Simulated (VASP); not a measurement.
CaNi2:

```
CELL_PARAMETERS angstrom
0.00000 3.56266 3.56266
3.56266 0.00000 3.56266
3.56266 3.56266 0.00000
ATOMIC_POSITIONS crystal
Ni 0.12500 0.12500 0.62500
Ni 0.12500 0.62500 0.12500
Ni 0.62500 0.12500 0.12500
Ni 0.12500 0.12500 0.12500
Ca 0.75000 0.75000 0.75000
Ca 0.50000 0.50000 0.50000
```

The cell is a database's computed one.

| Quantity | Value |
| --- | --- |
| Program | VASP 6.6.1 |
| Task | relaxation of cell and atoms |
| Functional | PBE |
| Potentials or basis | VASP PAW PBE potentials, release 64 (Ni, Ca_sv) |
| Cutoff | 600 eV |
| k mesh | 7 × 7 × 7 |
| Occupations | fermi-dirac, width 0.05 eV |
| Spin | collinear spin, ferromagnetic start |
| Starting moments | [1.0, 1.0, 1.0, 1.0, 0.0, 0.0] μB |

At the start: pressure 3.2 GPa; volume 15.07 Å³/atom.

Task: Where does the relaxation end?

Result: Over 3 steps the energy falls by 4.9 meV/atom and the volume is 15.58 Å³/atom (+3.3 %); space group Fd-3m (No. 227, to 0.05 Å); moment 0.00 μB per cell.

The path:
| step | energy change (eV) | largest force (eV/Å) | pressure (GPa) | volume (Å³) |
| --- | --- | --- | --- | --- |
| 1 | 0.0000 | 0.0000 | 3.22 | 90.44 |
| 2 | -0.0264 | 0.0000 | -0.93 | 94.46 |
| 3 | -0.0293 | 0.0000 | 0.04 | 93.45 |

Final structure:
```
Ni Ca
1.0
     0.00000    3.60184    3.60184
     3.60184    0.00000    3.60184
     3.60184    3.60184    0.00000
Ni Ca
4 2
Direct
  0.12500 0.12500 0.62500
  0.12500 0.62500 0.12500
  0.62500 0.12500 0.12500
  0.12500 0.12500 0.12500
  0.75000 0.75000 0.75000
  0.50000 0.50000 0.50000
```

The PBE cell relaxation behind this (6 atoms in its input) took 14 min of wall time on one MPI rank of AMD EPYC 7R43 (Zen 3). Command: `mpirun -np 1 vasp_std > vasp.out`. The host was shared with other jobs, which can slow a run.
